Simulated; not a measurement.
Superlattices of relaxed bulk AlAs (P6_3mc, not its usual structure, 23.49 Å³/atom, gap on the mesh 1.70 eV) and GaAs in the same structure; m/n counts planes of the exchanged element, first for AlAs. Cell and atoms are relaxed, and the formation energy counts from both relaxed end members.

Level of theory: DFT PBE, scalar-relativistic, plane waves, PAW.

Cutoff 420 eV; k points 12×12×2 on the computed 12-atom cell (Γ-centred); Gaussian smearing, width 0.10 eV; no spin polarisation.

Start (2/4 along [001]):

```
CELL_PARAMETERS angstrom
4.04989 0.00000 0.00000
-2.02495 3.50731 0.00000
0.00000 0.00000 19.96414
ATOMIC_POSITIONS crystal
Al 0.33333 0.66667 0.00023
Al 0.66667 0.33333 0.16690
As 0.33333 0.66667 0.12510
As 0.66667 0.33333 0.29177
Ga 0.33333 0.66667 0.33357
Ga 0.66667 0.33333 0.50023
As 0.33333 0.66667 0.45843
As 0.66667 0.33333 0.62510
Ga 0.33333 0.66667 0.66690
Ga 0.66667 0.33333 0.83357
As 0.33333 0.66667 0.79177
As 0.66667 0.33333 0.95843
```

Q: What does the relaxation give?

A: The free energy falls by 0 meV/atom.

- formation energy (meV/atom): 0.9
- volume (Å³/atom): 23.63
- gap on the mesh (eV): 0.54

Relaxed structure:
```xyz
12
Lattice="4.0473 0.0000 0.0000 -2.0237 3.5051 0.0000 0.0000 0.0000 19.9898" Properties=species:S:1:pos:R:3 pbc="T T T"
Al    0.0000    2.3367    0.0068
Al    2.0237    1.1684    3.3255
As    0.0000    2.3367    2.4965
As    2.0237    1.1684    5.8164
Ga    0.0000    2.3367    6.6639
Ga    2.0237    1.1684    9.9990
As    0.0000    2.3367    9.1590
As    2.0237    1.1684   12.4957
Ga    0.0000    2.3367   13.3366
Ga    2.0237    1.1684   16.6761
As    0.0000    2.3367   15.8334
As    2.0237    1.1684   19.1722
```

Time: 3.7 min on 2 threads of Arm Neoverse V1 (shared host), peak memory 1 GiB.